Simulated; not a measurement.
Crystal: NiO2.

```xyz
3
Lattice="1.4021 0.8095 6.9743 -1.4021 0.8095 6.9743 0.0000 -1.6190 6.9743" Properties=species:S:1:pos:R:3 pbc="T T T"
Ni   -0.0092    0.0645   -0.0715
O    -0.0296    0.0370    7.8444
O    -0.0763    0.0039   12.9003
```

The cell comes from a database or a generator and needn't be the stable form of this composition.

The cell isn't the ideal one: atoms moved at random, drawn with an rms of 0.1 Å.

- Program: an electronic-structure code
- Task: relaxation of the atoms
- Functional: PBE
- Dispersion: D3(BJ)+ATM
- Potentials or basis: all-electron PAW datasets made for the crystal
- k mesh: 8 × 8 × 8
- Occupations: cold, width 0.05 eV
- Spin: no spin polarisation
- Hubbard terms: Ni d U = 3.5 eV

At the start: volume 15.83 Å³/atom.

Question: Where does the relaxation end?

Answer: Over 4 steps the energy falls by 22.6 meV/atom; space group R-3m (No. 166, to 0.05 Å).

Step by step:
```tsv
step	energy change (eV)	largest force (eV/Å)
1	0.0000	1.6828
2	-0.0365	1.1748
3	-0.0679	0.0064
4	-0.0679	0.0072
```

Final structure:
```
Ni O
1.0
     1.40213    0.80952    6.97429
    -1.40213    0.80952    6.97429
     0.00000   -1.61904    6.97429
Ni O
1 2
Direct
  0.98965 0.01691 0.98151
  0.36845 0.39586 0.36038
  0.61063 0.63802 0.60279
```

The run behind this (3 atoms in its input) took 68 s of wall time on 4 threads of Intel Xeon 6975P-C (Granite Rapids), with a peak memory of 2.1 GiB. The command was `dft run input.yaml --threads 4 --pin off --max-ram 10240MiB --backend cpu --events-out ev --progress --plain --runs-dir out`. The host was shared with other jobs. The program was a development build.
